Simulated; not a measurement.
**67Zn NMR of the central transition in ZnCu₂SiS₄**

Cell: a Materials Project structure (computed, not necessarily an observed phase), atoms as given.

```cif
data_structure
_symmetry_space_group_name_H-M 'P 1'
_symmetry_Int_Tables_number 1
_cell_length_a 7.2850
_cell_length_b 6.3964
_cell_length_c 6.1002
_cell_angle_alpha 90.000
_cell_angle_beta 90.000
_cell_angle_gamma 90.000
_cell_volume 284.26
loop_
_atom_site_label
_atom_site_type_symbol
_atom_site_fract_x
_atom_site_fract_y
_atom_site_fract_z
_atom_site_occupancy
Zn1 Zn 0.50000 0.65029 0.34367 1
Zn2 Zn 0.00000 0.34971 0.84367 1
Si3 Si 0.00000 0.67048 0.34515 1
Si4 Si 0.50000 0.32952 0.84515 1
Cu5 Cu 0.24724 0.17202 0.33371 1
Cu6 Cu 0.75276 0.17202 0.33371 1
Cu7 Cu 0.25276 0.82798 0.83371 1
Cu8 Cu 0.74724 0.82798 0.83371 1
S9 S 0.00000 0.35582 0.46130 1
S10 S 0.23760 0.83412 0.46307 1
S11 S 0.76240 0.83412 0.46307 1
S12 S 0.50000 0.31911 0.49423 1
S13 S 0.50000 0.64418 0.96130 1
S14 S 0.26240 0.16588 0.96307 1
S15 S 0.73760 0.16588 0.96307 1
S16 S 0.00000 0.68089 0.99423 1
```

Atoms are numbered from 1 in the order listed; like atoms form one site, named after its first atom.

Computed with an electronic-structure code: DFT, PBE, plane waves and PAW, scalar-relativistic, 420 eV cutoff, Γ-centred 4×5×5 k-points, Fermi–Dirac smearing 0.02 eV.

67Zn has I = 5/2 and Q = 122.0 mb (Pyykkö 2018); at 21.1 T its Larmor frequency is ν₀ = 56.3 MHz. Only the quadrupole interaction is simulated: positions count from each site's isotropic chemical shift, and J coupling is left out, as are shift anisotropy and dipolar coupling, which fast spinning averages.

**Question.** Simulate the second-order pattern (fast magic-angle spinning, Gaussian broadening 0.2 kHz) of site Zn (4 S at 2.31–2.36 Å).

**Answer.** The calculation gives C_Q = 4.34 MHz and η = 0.61, so ν_Q = 0.651 MHz and the centre of gravity lies at -40.0 ppm (-2.25 kHz).

(offset (kHz), height): (-5.615, 0), (-5.465, 0), (-5.315, 4), (-5.165, 8), (-5.016, 9), (-4.866, 9), (-4.716, 9), (-4.566, 10), (-4.416, 18), (-4.266, 25), (-4.117, 26), (-3.967, 28), (-3.817, 29), (-3.667, 31), (-3.517, 33), (-3.367, 36), (-3.218, 40), (-3.068, 50), (-2.918, 88), (-2.768, 100), (-2.618, 80), (-2.469, 73), (-2.319, 72), (-2.169, 73), (-2.019, 82), (-1.869, 93), (-1.719, 81), (-1.570, 66), (-1.420, 59), (-1.270, 53), (-1.120, 49), (-0.970, 46), (-0.821, 44), (-0.671, 41), (-0.521, 39), (-0.371, 38), (-0.221, 32), (-0.071, 12), (0.078, 1), (0.228, 0)

The run took 66 s of wall time (66 s of CPU time) and 0.9 GiB at its peak, on 1 thread of Intel Xeon 6975P-C (Granite Rapids) (x86_64; 48 cores open to the job, memory cap 2.5 GiB, no GPU), a shared host with a load of 0.6 a core.
